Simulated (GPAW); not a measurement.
**TiSi: single point with PBEsol**

TiSi:

```
Ti Si
1.0
     3.79895    0.00000    0.00000
     0.00000    1.80670    2.13948
     0.00000   -1.80670    2.13948
Ti Si
1 1
Cartesian
  0.0000 0.0000 0.1919
  1.8995 0.0000 2.3819
```

The cell comes from a database or a generator and needn't be the stable form of this composition.

| Item | Value |
| --- | --- |
| Program | GPAW 26.7.0 |
| Task | single point |
| Functional | PBEsol |
| Potentials or basis | PAW data sets generated in the run's folder for this functional |
| Cutoff | 600 eV |
| Basis | pw |
| k mesh | 7 × 10 × 10 |
| Occupations | fermi-dirac, width 0.05 eV |
| Spin | no spin polarisation |
| Maxiter | 150 |

The pressure is -4.3 GPa. The largest force is 0.043 eV/Å and the band gap on the k mesh is none (metal or under the smearing width).

Forces on the atoms (eV/Å):
```
Ti   0.000  0.000  0.043
Si   0.000  0.000 -0.043
```

Stress tensor (GPa, compression positive):
```
-3.60  0.00  0.00
 0.00 -3.99  0.00
 0.00  0.00 -5.30
```

Levels at points of the mesh, in eV from the Fermi level:
```tsv
k point	band 5	band 6	band 7	band 8	band 9	band 10	band 11	band 12
(0.00, 0.00, 0.00)	-11.61	-2.33	-1.55	-1.02	1.68	2.39	2.86	5.18
(0.00, 0.50, 0.00)	-7.53	-6.23	-2.76	-0.82	1.75	2.34	4.29	4.86
(0.00, 0.50, 0.50)	-5.78	-3.76	-1.31	-1.25	-0.81	-0.21	2.97	3.20
```

It took 40 s on 1 thread of Arm Neoverse V1 (shared host), peak memory 0.18 GiB.
